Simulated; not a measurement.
Set up this calculation, as the native input.

```yaml
Task: band structure
Functional: r2SCAN
Potentials_or_basis: all-electron LAPW, scalar-relativistic
Cutoff: 247 eV (chosen from the basis error)
Basis_error_allowed: 0.002 eV/atom
k_mesh: 11 × 11 × 11
Occupations: fermi-dirac, width 0.05 eV
Spin: no spin polarisation
```

The system is NbAs.

```
Nb As
1.0
    -1.72585    1.72585    5.84000
     1.72585   -1.72585    5.84000
     1.72585    1.72585   -5.84000
Nb As
2 2
Cartesian
  0.0000 1.7259 0.0000
  0.0000 0.0000 8.7600
  0.0000 1.7259 4.8589
  0.0000 0.0000 1.9389
```

These files were run (other wordings do the same):

input.yaml

```yaml
crystal:
  lattice:
    - [-1.72585, 1.72585, 5.84]
    - [1.72585, -1.72585, 5.84]
    - [1.72585, 1.72585, -5.84]
  atoms:
    - { symbol: Nb, position: [0.5, 0.0, 0.5] }
    - { symbol: Nb, position: [0.75, 0.75, 0.0] }
    - { symbol: As, position: [0.916, 0.416, 0.5] }
    - { symbol: As, position: [0.166, 0.166, 0.0] }
kpoints:
  mp_grid: { grid: [11, 11, 11] }
  band_path:
    path:
      - [0.0, 0.0, 0.0]
      - [-0.5, 0.5, 0.0]
      - [-0.5, 0.5, -0.0436667032]
      - [-0.2718333516, 0.2718333516, -0.2718333516]
      - [0.0, 0.0, 0.0]
      - [0.5, 0.5, -0.5]
      - [0.2718333516, 0.7281666484, -0.7281666484]
      - [0.0, 0.5, -0.5]
    npoints: 12
scf:
  occupations: { method: fermi_dirac, width: 0.05 }
hamiltonian:
  xc: r2scan
  pseudopotentials: { kind: all_electron, lapw: { basis_error: 0.002 } }
output:
  forces: true
  stress: true
  eigenvalues: true
```

Potentials or basis: all-electron LAPW, scalar-relativistic.

The run is started by

```bash
$ dft run input.yaml --threads 2 --pin off --max-ram 8192MiB --backend cpu --events-out ev --progress --plain --runs-dir out
```

Results of the run:

```json
{"Pressure": "1.9 GPa", "Largest force": "0.280 eV/Å", "Band gap along the path": "none (metal or under the smearing width)"}
```

It took 3.8 min on 2 threads of Intel(R) Xeon(R) Processor @ 2.50GHz (Skylake/Cascade Lake), on a shared host, peak memory 1.1 GiB.
